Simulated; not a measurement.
MgSe: strain and displacement

```xyz
4
Lattice="4.2215 0.0000 0.0000 -2.1107 3.6559 0.0000 0.0000 0.0000 6.8167" Properties=species:S:1:pos:R:3 pbc="T T T"
Mg    2.1107    1.2186    3.3969
Mg    0.0000    2.4373    6.8052
Se    2.1107    1.2186    5.9761
Se    0.0000    2.4373    2.5678
```

Atoms are numbered in the order listed.

Conventional cell: a = 4.221 Å, b = 4.221 Å, c = 6.817 Å, α = 90.00°, β = 90.00°, γ = 120.00°. Mg (atom 1) has 4 Se at 2.57 to 2.58 Å as nearest neighbours. Se (atom 3) has 4 Mg at 2.57 to 2.58 Å as nearest neighbours.

The cell is the one relaxed in the Materials Project (mp-1018040), not relaxed further here; entries there can be hypothetical.

The calculation used an electronic-structure code, DFT, PBEsol, all-electron LAPW, scalar-relativistic.

The runs use a Γ-centred 7×7×4 k mesh, Fermi–Dirac smearing of 0.01 eV, basis error target 0.5 meV/atom, no spin polarisation.

The unchanged cell is at -0.26 GPa.

Semilocal functionals give too small gaps.

x, y and z are the Cartesian axes of the cell as listed; fractional coordinates follow a strain, and an engineering shear is twice the off-diagonal strain component.

Q: One change gave: energy change under 1 meV/atom; stress change (xx, yy, zz, yz, xz, xy) 0.01, 0.01, 0.00, -0.20, -0.20, -0.32 GPa, compression positive; change of the force on Se3 (0.086, 0.032, -0.002) eV/Å; gap on the k mesh 2.52 → 2.51 eV. Which change was it?
A. equal xy, yz and zx engineering shear strains of -3 %
B. equal xy, yz and zx engineering shear strains of +1 %
C. equal xy, yz and zx engineering shear strains of +2 %
D. equal xy, yz and zx engineering shear strains of -1 %
E. equal xy, yz and zx engineering shear strains of +3 %
F. equal xy, yz and zx engineering shear strains of -2 %

A: B. For equal xy, yz and zx engineering shear strains of -2 %: energy change +2 meV/atom; stress change (xx, yy, zz, yz, xz, xy) 0.04, 0.03, 0.01, 0.41, 0.41, 0.64 GPa, compression positive; change of the force on Se3 (-0.188, -0.075, -0.008) eV/Å; gap on the k mesh 2.52 → 2.48 eV. For equal xy, yz and zx engineering shear strains of +3 %: energy change +5 meV/atom; stress change (xx, yy, zz, yz, xz, xy) 0.09, 0.07, 0.03, -0.61, -0.61, -0.95 GPa, compression positive; change of the force on Se3 (0.247, 0.084, -0.018) eV/Å; gap on the k mesh 2.52 → 2.47 eV. For equal xy, yz and zx engineering shear strains of -3 %: energy change +5 meV/atom; stress change (xx, yy, zz, yz, xz, xy) 0.10, 0.06, 0.03, 0.62, 0.62, 0.97 GPa, compression positive; change of the force on Se3 (-0.290, -0.118, -0.019) eV/Å; gap on the k mesh 2.52 → 2.44 eV. For equal xy, yz and zx engineering shear strains of -1 %: energy change under 1 meV/atom; stress change (xx, yy, zz, yz, xz, xy) 0.01, 0.01, 0.00, 0.21, 0.21, 0.32 GPa, compression positive; change of the force on Se3 (-0.091, -0.035, -0.002) eV/Å; gap on the k mesh 2.52 → 2.51 eV. For equal xy, yz and zx engineering shear strains of +2 %: energy change +2 meV/atom; stress change (xx, yy, zz, yz, xz, xy) 0.04, 0.03, 0.01, -0.41, -0.41, -0.63 GPa, compression positive; change of the force on Se3 (0.169, 0.059, -0.008) eV/Å; gap on the k mesh 2.52 → 2.49 eV.

Timing: 7 timed runs behind this (inputs of 4 atoms) took 80 s to 2.5 min of wall time each (median 2.4 min), on one thread of Arm Neoverse V1 or Arm Neoverse V2. Launch command: `dft run input.yaml --threads 1 --pin off --max-ram 6144MiB --backend cpu --events-out ev --progress --plain --runs-dir out`. The hosts were shared, and the program was a development build.
